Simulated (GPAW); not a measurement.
# Hf (Fm-3m) in GPAW: further runs

One crystal, Hf, is run at these levels: PBEsol+D3(BJ)+ATM, PBEsol+D4; tasks: relaxation of cell and atoms.

Program: GPAW 26.7.0. These are calculated values, not measurements. Logs are shortened: lines on timing, memory, paths and dates and some standing lists are left out, and cuts for length are marked. The log counts tension as positive stress, the text compression.

### 1 Starting point

The structure is cubic, space group Fm-3m (No. 225). The conventional cell has a = 4.440 Å, b = 4.440 Å, c = 4.440 Å, α = 90.00°, β = 90.00°, γ = 90.00°. Hf (site symmetry m-3m) has 12 Hf at 3.14 Å as nearest neighbours.

This isn't the form of Hf at room conditions, which is hcp.

### 2 Relaxation of cell and atoms, PBEsol+D3(BJ)+ATM

run.py

```python
from ase import Atoms
from ase.calculators.mixing import SumCalculator
from ase.filters import FrechetCellFilter
from ase.io import write
from ase.optimize import BFGS
from dftd3.ase import DFTD3
from gpaw import GPAW, PW, setup_paths

setup_paths.insert(0, '.')

atoms = Atoms(['Hf'],
              cell=[[0.0, 2.22, 2.22],
                    [2.22, 0.0, 2.22],
                    [2.22, 2.22, 0.0]],
              scaled_positions=[[0.0, 0.0, 0.0]],
              pbc=True)

calc = GPAW(mode=PW(600),
            xc='PBEsol',
            kpts={'size': (10, 10, 10), 'gamma': True},
            occupations={'name': 'fermi-dirac', 'width': 0.05},
            nbands=14,
            convergence={'density': 1e-05, 'forces': 0.0001},
            maxiter=150,
            txt='gpaw.txt')
atoms.calc = SumCalculator([calc, DFTD3(damping='d3bj', params_tweaks=dict(method='pbesol', atm=True))])
opt = BFGS(FrechetCellFilter(atoms), trajectory='relax.traj', logfile='-')
done = opt.run(fmax=0.02, steps=60)
calc.write('gs.gpw')
write('result.traj', atoms)
print('Converged:', done)
print('Cell:', atoms.cell.cellpar().round(4))
print('Volume:', round(atoms.get_volume(), 4))
print(atoms.get_scaled_positions().round(5))
```

Potentials or basis: PAW data sets generated in the run's folder for this functional, pw.

Run with:

```sh
$ gpaw-setup -f PBEsol Hf
$ OMP_NUM_THREADS=1 python run.py
```

gpaw.txt:

```text
__  _  _
 | _ |_)|_||  |
 |__||  | ||/\| - 26.7.0

Input parameters:
  mode=PW(ecut=600.0),
  convergence={'density': 1e-05, 'forces': 0.0001},
  kpts=MonkhorstPack(size=(10, 10, 10), gamma=True),
  maxiter=150,
  nbands=14,
  occupations=Occupations(name='fermi-dirac', width=0.05),
  xc=XC(name='PBEsol')

Diagonalizing LCAO Hamiltonian
Converting LCAO to pw mode

       Hf

Atoms  # Å, Bohr magnetons
|   | symbol |        x |        y |        z |    initial magnetic moments |
|---|--------|----------|----------|----------|-----------------------------|
| 0 |     Hf | 0.000000 | 0.000000 | 0.000000 | ( 0.0000,  0.0000,  0.0000) |

Unit cell  # Å
| periodic |        x |        y |        z |  lengths |    angles |
|----------|----------|----------|----------|----------|-----------|
|      yes | 0.000000 | 2.220000 | 2.220000 | 3.139554 | 60.000000 |
|      yes | 2.220000 | 0.000000 | 2.220000 | 3.139554 | 60.000000 |
|      yes | 2.220000 | 2.220000 | 0.000000 | 3.139554 | 60.000000 |

Number of symmetries: 48
Symmetry operations  # r_c * U_cc + t_c -> r_c
|    | kind |            matrix            |
|----|------|------------------------------|
|  0 |  σ   |  1, 0, 0,  1, 0,-1,  1,-1, 0 |
|  1 |  C2  |  1, 0, 0,  1,-1, 0,  1, 0,-1 |
|  2 |  E   |  1, 0, 0,  0, 1, 0,  0, 0, 1 |
|  3 |  σ   |  1, 0, 0,  0, 0, 1,  0, 1, 0 |
|  4 |  C4  |  1, 0,-1,  1, 0, 0,  1,-1, 0 |
|  5 |  S6  |  1, 0,-1,  1,-1, 0,  1, 0, 0 |
|  6 |  σ   |  1, 0,-1,  0, 1,-1,  0, 0,-1 |
|  7 |  C3  |  1, 0,-1,  0, 0,-1,  0, 1,-1 |
|  8 |  S6  |  1,-1, 0,  1, 0, 0,  1, 0,-1 |
[... 149 lines left out ...]
SCF iterations
|iter     | |      energy | eigst |  dens |force |
|---------|-|-------------|-------|-------|------|
|iter:   1| |   -8.102033 | -0.25 |       |      |
|iter:   2| |   -8.085675 | -3.05 | -1.32 |      |
|iter:   3| |   -8.005814 | -2.03 | -1.35 |      |
|iter:   4| |   -8.009440 | -3.39 | -1.97 |      |
|iter:   5| |   -8.010341c| -4.73 | -2.39 |      |
|iter:   6| |   -8.010346c| -6.87 | -3.73 |      |
|iter:   7| |   -8.010347c| -7.98c| -4.18 |      |
|iter:   8| |   -8.010347c| -9.54c| -5.55c|      |
|iter:   9| |   -8.010347c|-10.23c| -6.03c|-24.53c|

Converged in 9 steps
Energy contributions relative to reference atoms: (reference = -409762.375317)

Energy contributions:
  Kinetic:           6.107696
  Coulomb:          -5.612539
  Zero:             -0.498581
  External:          0.000000
  Xc:               -8.001372
  Entropy:          -0.011102
  Spinorbit:         0.000000
  ----------------------------
  Free energy:      -8.015898
  Extrapolated:     -8.010347
[... 25 lines left out ...]
Stress tensor  # eV/Ang^3
|         x |         y |         z |
|-----------|-----------|-----------|
|  0.007575 | -0.000000 | -0.000000 |
| -0.000000 |  0.007575 |  0.000000 |
| -0.000000 |  0.000000 |  0.007575 |

Forces  # eV/Ang
[... 25 lines left out ...]
|  1 |  C2  |  1, 0, 0,  1,-1, 0,  1, 0,-1 |
|  2 |  E   |  1, 0, 0,  0, 1, 0,  0, 0, 1 |
|  3 |  σ   |  1, 0, 0,  0, 0, 1,  0, 1, 0 |
|  4 |  C4  |  1, 0,-1,  1, 0, 0,  1,-1, 0 |
|  5 |  S6  |  1, 0,-1,  1,-1, 0,  1, 0, 0 |
|  6 |  σ   |  1, 0,-1,  0, 1,-1,  0, 0,-1 |
|  7 |  C3  |  1, 0,-1,  0, 0,-1,  0, 1,-1 |
|  8 |  S6  |  1,-1, 0,  1, 0, 0,  1, 0,-1 |
[... 149 lines left out ...]
SCF iterations
|iter     | |      energy | eigst |  dens |force |
|---------|-|-------------|-------|-------|------|
|iter:   1| |   -8.023787 | -1.05 |       |      |
|iter:   2| |   -8.021206 | -4.09 | -1.91 |      |
|iter:   3| |   -8.008983 | -3.01 | -1.94 |      |
|iter:   4| |   -8.009456 | -4.57 | -2.80 |      |
|iter:   5| |   -8.009682c| -5.75 | -3.11 |      |
|iter:   6| |   -8.009684c| -7.94c| -4.34 |      |
|iter:   7| |   -8.009684c| -7.91c| -4.78 |      |
|iter:   8| |   -8.009684c| -9.34c| -5.74c|      |
|iter:   9| |   -8.009684c|-10.08c| -6.20c|-25.50c|

Converged in 9 steps
Energy contributions relative to reference atoms: (reference = -409762.375317)

Energy contributions:
  Kinetic:           8.125269
  Coulomb:          -7.211808
  Zero:             -0.499376
  External:          0.000000
  Xc:               -8.418525
  Entropy:          -0.010491
  Spinorbit:         0.000000
  ----------------------------
  Free energy:      -8.014930
  Extrapolated:     -8.009684
[... 25 lines left out ...]
Stress tensor  # eV/Ang^3
|         x |         y |         z |
|-----------|-----------|-----------|
| -0.011326 |  0.000000 |  0.000000 |
|  0.000000 | -0.011326 | -0.000000 |
|  0.000000 | -0.000000 | -0.011326 |

Forces  # eV/Ang
|       x |        y |        z |
|---------|----------|----------|
| 0.00000 | -0.00000 | -0.00000 |  # Hf   0

Interpolating wave functions to new cell

       Hf

Atoms  # Å, Bohr magnetons
|   | symbol |        x |        y |         z |    initial magnetic moments |
|---|--------|----------|----------|-----------|-----------------------------|
| 0 |     Hf | 0.000000 | 0.000000 | -0.000000 | ( 0.0000,  0.0000,  0.0000) |

Unit cell  # Å
| periodic |         x |        y |        z |  lengths |    angles |
|----------|-----------|----------|----------|----------|-----------|
|      yes | -0.000000 | 2.189113 | 2.189113 | 3.095873 | 60.000000 |
|      yes |  2.189113 | 0.000000 | 2.189113 | 3.095873 | 60.000000 |
|      yes |  2.189113 | 2.189113 | 0.000000 | 3.095873 | 60.000000 |

Number of symmetries: 48
Symmetry operations  # r_c * U_cc + t_c -> r_c
|    | kind |            matrix            |
|----|------|------------------------------|
|  0 |  σ   |  1, 0, 0,  1, 0,-1,  1,-1, 0 |
|  1 |  C2  |  1, 0, 0,  1,-1, 0,  1, 0,-1 |
|  2 |  E   |  1, 0, 0,  0, 1, 0,  0, 0, 1 |
|  3 |  σ   |  1, 0, 0,  0, 0, 1,  0, 1, 0 |
|  4 |  C4  |  1, 0,-1,  1, 0, 0,  1,-1, 0 |
|  5 |  S6  |  1, 0,-1,  1,-1, 0,  1, 0, 0 |
|  6 |  σ   |  1, 0,-1,  0, 1,-1,  0, 0,-1 |
|  7 |  C3  |  1, 0,-1,  0, 0,-1,  0, 1,-1 |
|  8 |  S6  |  1,-1, 0,  1, 0, 0,  1, 0,-1 |
[... 149 lines left out ...]
SCF iterations
|iter     | |      energy | eigst |  dens |force |
|---------|-|-------------|-------|-------|------|
|iter:   1| |   -8.008799 | -1.53 |       |      |
|iter:   2| |   -8.007965 | -4.59 | -2.15 |      |
|iter:   3| |   -8.004005c| -3.51 | -2.19 |      |
|iter:   4| |   -8.004160c| -5.06 | -3.05 |      |
|iter:   5| |   -8.004233c| -6.24 | -3.36 |      |
|iter:   6| |   -8.004234c| -7.47c| -4.61 |      |
|iter:   7| |   -8.004234c| -8.11c| -5.03c|      |
|iter:   8| |   -8.004234c| -9.21c| -6.04c|-25.15c|

Converged in 8 steps
Energy contributions relative to reference atoms: (reference = -409762.375317)

Energy contributions:
  Kinetic:           9.321979
  Coulomb:          -8.160028
  Zero:             -0.499711
  External:          0.000000
  Xc:               -8.661320
  Entropy:          -0.010307
  Spinorbit:         0.000000
  ----------------------------
  Free energy:      -8.009388
  Extrapolated:     -8.004234
[... 25 lines left out ...]
Stress tensor  # eV/Ang^3
|         x |         y |         z |
|-----------|-----------|-----------|
| -0.023054 | -0.000000 |  0.000000 |
| -0.000000 | -0.023054 |  0.000000 |
|  0.000000 |  0.000000 | -0.023054 |

Forces  # eV/Ang
|       x |        y |       z |
|---------|----------|---------|
| 0.00000 | -0.00000 | 0.00000 |  # Hf   0

# Writing to gs.gpw (mode='')
```

It took 28 s on 1 thread of Arm Neoverse V2, shared host; peak memory 0.15 GiB.

Results:

| Item | Value |
| --- | --- |
| Free energy | -8.5170 eV |
| Relaxed volume | 20.98 Å³/atom |
| Relaxed cell | a = 3.096 Å, b = 3.096 Å, c = 3.096 Å, α = 60.00°, β = 60.00°, γ = 60.00° |
| Space group after relaxing (to 0.05 Å) | Fm-3m (No. 225) |
| Energy gained by relaxing | 13.5 meV/atom |
| Ionic steps | 3 |
| Pressure after relaxing | 0.1 GPa |
| Band gap on the k mesh | none (metal or under the smearing width) |
| Dispersion energy per atom | -0.508 eV |

Step by step:
```csv
step,energy change (eV),largest force (eV/Å),pressure (GPa),volume (Å³)
1,0.0000,0.0000,-4.57,21.88
2,-0.0118,0.0000,-1.71,21.30
3,-0.0135,0.0000,0.07,20.98
```

Final structure:
```
CELL_PARAMETERS angstrom
0.00000 2.18911 2.18911
2.18911 0.00000 2.18911
2.18911 2.18911 0.00000
ATOMIC_POSITIONS crystal
Hf 0.00000 0.00000 0.00000
```

Caveat: the real-space grid changes only in steps as the cell moves; pairwise dispersion overbinds metals, which lowers pressure and volume. The run has no spin-orbit coupling, so splittings on Hf are missing.

### 3 Relaxation of cell and atoms, PBEsol+D4

run.py: that of step 2 with these lines changed.

```diff
@@ -5,3 +5,3 @@
 from ase.optimize import BFGS
-from dftd3.ase import DFTD3
+from dftd4.ase import DFTD4
 from gpaw import GPAW, PW, setup_paths
@@ -25,3 +25,3 @@
             txt='gpaw.txt')
-atoms.calc = SumCalculator([calc, DFTD3(damping='d3bj', params_tweaks=dict(method='pbesol', atm=True))])
+atoms.calc = SumCalculator([calc, DFTD4(method='pbesol')])
 opt = BFGS(FrechetCellFilter(atoms), trajectory='relax.traj', logfile='-')
```

Potentials or basis: PAW data sets generated in the run's folder for this functional, pw.

Run with:

```sh
$ gpaw-setup -f PBEsol Hf
$ OMP_NUM_THREADS=1 python run.py
```

gpaw.txt:

```text
__  _  _
 | _ |_)|_||  |
 |__||  | ||/\| - 26.7.0

Input parameters:
  mode=PW(ecut=600.0),
  convergence={'density': 1e-05, 'forces': 0.0001},
  kpts=MonkhorstPack(size=(10, 10, 10), gamma=True),
  maxiter=150,
  nbands=14,
  occupations=Occupations(name='fermi-dirac', width=0.05),
  xc=XC(name='PBEsol')

Diagonalizing LCAO Hamiltonian
Converting LCAO to pw mode

       Hf

Atoms  # Å, Bohr magnetons
|   | symbol |        x |        y |        z |    initial magnetic moments |
|---|--------|----------|----------|----------|-----------------------------|
| 0 |     Hf | 0.000000 | 0.000000 | 0.000000 | ( 0.0000,  0.0000,  0.0000) |

Unit cell  # Å
| periodic |        x |        y |        z |  lengths |    angles |
|----------|----------|----------|----------|----------|-----------|
|      yes | 0.000000 | 2.220000 | 2.220000 | 3.139554 | 60.000000 |
|      yes | 2.220000 | 0.000000 | 2.220000 | 3.139554 | 60.000000 |
|      yes | 2.220000 | 2.220000 | 0.000000 | 3.139554 | 60.000000 |

Number of symmetries: 48
Symmetry operations  # r_c * U_cc + t_c -> r_c
|    | kind |            matrix            |
|----|------|------------------------------|
|  0 |  σ   |  1, 0, 0,  1, 0,-1,  1,-1, 0 |
|  1 |  C2  |  1, 0, 0,  1,-1, 0,  1, 0,-1 |
|  2 |  E   |  1, 0, 0,  0, 1, 0,  0, 0, 1 |
|  3 |  σ   |  1, 0, 0,  0, 0, 1,  0, 1, 0 |
|  4 |  C4  |  1, 0,-1,  1, 0, 0,  1,-1, 0 |
|  5 |  S6  |  1, 0,-1,  1,-1, 0,  1, 0, 0 |
|  6 |  σ   |  1, 0,-1,  0, 1,-1,  0, 0,-1 |
|  7 |  C3  |  1, 0,-1,  0, 0,-1,  0, 1,-1 |
|  8 |  S6  |  1,-1, 0,  1, 0, 0,  1, 0,-1 |
[... 149 lines left out ...]
SCF iterations
|iter     | |      energy | eigst |  dens |force |
|---------|-|-------------|-------|-------|------|
|iter:   1| |   -8.102033 | -0.25 |       |      |
|iter:   2| |   -8.085675 | -3.05 | -1.32 |      |
|iter:   3| |   -8.005814 | -2.03 | -1.35 |      |
|iter:   4| |   -8.009440 | -3.39 | -1.97 |      |
|iter:   5| |   -8.010341c| -4.73 | -2.39 |      |
|iter:   6| |   -8.010346c| -6.87 | -3.73 |      |
|iter:   7| |   -8.010347c| -7.98c| -4.18 |      |
|iter:   8| |   -8.010347c| -9.54c| -5.55c|      |
|iter:   9| |   -8.010347c|-10.23c| -6.03c|-24.69c|

Converged in 9 steps
Energy contributions relative to reference atoms: (reference = -409762.375317)

Energy contributions:
  Kinetic:           6.107696
  Coulomb:          -5.612539
  Zero:             -0.498581
[... 235 lines left out ...]
Energy contributions relative to reference atoms: (reference = -409762.375317)

Energy contributions:
  Kinetic:           7.021714
  Coulomb:          -6.337042
  Zero:             -0.498832
  External:          0.000000
  Xc:               -8.191863
  Entropy:          -0.010781
  Spinorbit:         0.000000
  ----------------------------
  Free energy:      -8.016803
  Extrapolated:     -8.011413
[... 22 lines left out ...]
No gap
No difference between direct/indirect transitions

Stress tensor  # eV/Ang^3
|         x |         y |         z |
|-----------|-----------|-----------|
| -0.000858 |  0.000000 | -0.000000 |
|  0.000000 | -0.000858 | -0.000000 |
| -0.000000 | -0.000000 | -0.000858 |

Forces  # eV/Ang
|       x |       y |       z |
|---------|---------|---------|
| 0.00000 | 0.00000 | 0.00000 |  # Hf   0

Interpolating wave functions to new cell

       Hf

Atoms  # Å, Bohr magnetons
|   | symbol |        x |        y |         z |    initial magnetic moments |
|---|--------|----------|----------|-----------|-----------------------------|
| 0 |     Hf | 0.000000 | 0.000000 | -0.000000 | ( 0.0000,  0.0000,  0.0000) |

Unit cell  # Å
| periodic |         x |         y |         z |  lengths |    angles |
|----------|-----------|-----------|-----------|----------|-----------|
|      yes | -0.000000 |  2.205810 |  2.205810 | 3.119487 | 60.000000 |
|      yes |  2.205810 | -0.000000 |  2.205810 | 3.119487 | 60.000000 |
|      yes |  2.205810 |  2.205810 | -0.000000 | 3.119487 | 60.000000 |

Number of symmetries: 48
Symmetry operations  # r_c * U_cc + t_c -> r_c
|    | kind |            matrix            |
|----|------|------------------------------|
|  0 |  σ   |  1, 0, 0,  1, 0,-1,  1,-1, 0 |
|  1 |  C2  |  1, 0, 0,  1,-1, 0,  1, 0,-1 |
|  2 |  E   |  1, 0, 0,  0, 1, 0,  0, 0, 1 |
|  3 |  σ   |  1, 0, 0,  0, 0, 1,  0, 1, 0 |
|  4 |  C4  |  1, 0,-1,  1, 0, 0,  1,-1, 0 |
|  5 |  S6  |  1, 0,-1,  1,-1, 0,  1, 0, 0 |
|  6 |  σ   |  1, 0,-1,  0, 1,-1,  0, 0,-1 |
|  7 |  C3  |  1, 0,-1,  0, 0,-1,  0, 1,-1 |
|  8 |  S6  |  1,-1, 0,  1, 0, 0,  1, 0,-1 |
[... 149 lines left out ...]
SCF iterations
|iter     | |      energy | eigst |  dens |force |
|---------|-|-------------|-------|-------|------|
|iter:   1| |   -8.011894 | -2.20 |       |      |
|iter:   2| |   -8.011723 | -5.25 | -2.49 |      |
|iter:   3| |   -8.010937c| -4.19 | -2.53 |      |
|iter:   4| |   -8.010973c| -5.74 | -3.39 |      |
|iter:   5| |   -8.010988c| -6.92 | -3.69 |      |
|iter:   6| |   -8.010989c| -8.12c| -4.90 |      |
|iter:   7| |   -8.010989c| -8.74c| -5.34c|      |
|iter:   8| |   -8.010989c| -9.78c| -6.35c|-25.51c|

Converged in 8 steps
Energy contributions relative to reference atoms: (reference = -409762.375317)

Energy contributions:
  Kinetic:           7.549420
  Coulomb:          -6.755360
  Zero:             -0.499086
  External:          0.000000
  Xc:               -8.300649
  Entropy:          -0.010629
  Spinorbit:         0.000000
  ----------------------------
  Free energy:      -8.016303
  Extrapolated:     -8.010989
[... 22 lines left out ...]
No gap
No difference between direct/indirect transitions

Stress tensor  # eV/Ang^3
|         x |         y |         z |
|-----------|-----------|-----------|
| -0.005824 |  0.000000 | -0.000000 |
|  0.000000 | -0.005824 |  0.000000 |
| -0.000000 |  0.000000 | -0.005824 |

Forces  # eV/Ang
|       x |        y |        z |
|---------|----------|----------|
| 0.00000 | -0.00000 | -0.00000 |  # Hf   0

# Writing to gs.gpw (mode='')
```

Run time: 28 s. Hardware: 1 thread of Arm Neoverse V2, shared host; peak memory 0.15 GiB.

Results:

```yaml
Free_energy: -8.1437 eV
Relaxed_volume: 21.47 Å³/atom
Relaxed_cell: a = 3.119 Å, b = 3.119 Å, c = 3.119 Å, α = 60.00°, β = 60.00°, γ = 60.00°
Space_group_after_relaxing_to_0.05_Å: Fm-3m (No. 225)
Energy_gained_by_relaxing: 3.0 meV/atom
Ionic_steps: 3
Pressure_after_relaxing: 0.0 GPa
Band_gap_on_the_k_mesh: none (metal or under the smearing width)
Dispersion_energy_per_atom: -0.127 eV
```

The path:
```tsv
step	energy change (eV)	largest force (eV/Å)	pressure (GPa)	volume (Å³)
1	0.0000	0.0000	-2.10	21.88
2	-0.0026	0.0000	-0.77	21.62
3	-0.0030	0.0000	0.02	21.47
```

Final structure:
```yaml
crystal:
  lattice:
    - [0.00000, 2.20581, 2.20581]
    - [2.20581, 0.00000, 2.20581]
    - [2.20581, 2.20581, 0.00000]
  atoms:
    - { symbol: Hf, position: [0.00000, 0.00000, 0.00000] }
```

Caveat: the real-space grid changes only in steps as the cell moves; pairwise dispersion overbinds metals, which lowers pressure and volume.
